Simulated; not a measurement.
Straining LiHg

All numbers below come from an electronic-structure code, DFT r2SCAN, scalar-relativistic, plane waves, PAW. (500 eV cutoff, 12×12×12 k-mesh, Gaussian smearing of 0.10 eV, no spin polarisation)

Reference structure (relaxed):

```xyz
2
Lattice="3.2949 0.0000 0.0000 0.0000 3.2949 0.0000 0.0000 0.0000 3.2949" Properties=species:S:1:pos:R:3 pbc="T T T"
Li    0.0000    0.0000    0.0000
Hg    1.6474    1.6474    1.6474
```

Deformation: biaxial strain in the a-b plane, with the length and tilt of c and the atoms relaxed, all within the symmetry that the strain leaves. Energies are extrapolated to zero smearing.

Spin–orbit coupling is left out, which can shift energies with elements as heavy as these.

(1) Give the structure at -4.0 %.

Answers

(1)
```xyz
2
Lattice="3.1631 0.0000 0.0000 0.0000 3.1631 0.0000 0.0000 0.0000 3.5092" Properties=species:S:1:pos:R:3 pbc="T T T"
Li    0.0000    0.0000    0.0000
Hg    1.5815    1.5815    1.7546
```
Space group P4/mmm (123), 3.9 meV/atom over the relaxed crystal.

Wall-clock times with 2 atoms in the input, where recorded: r2SCAN single point, 4.6 s; r2SCAN cell relaxation (6 runs), 15 to 34 s each. They ran on one thread (processor not recorded). The times give a sense of scale, and aren't a controlled comparison. The program was a development build.
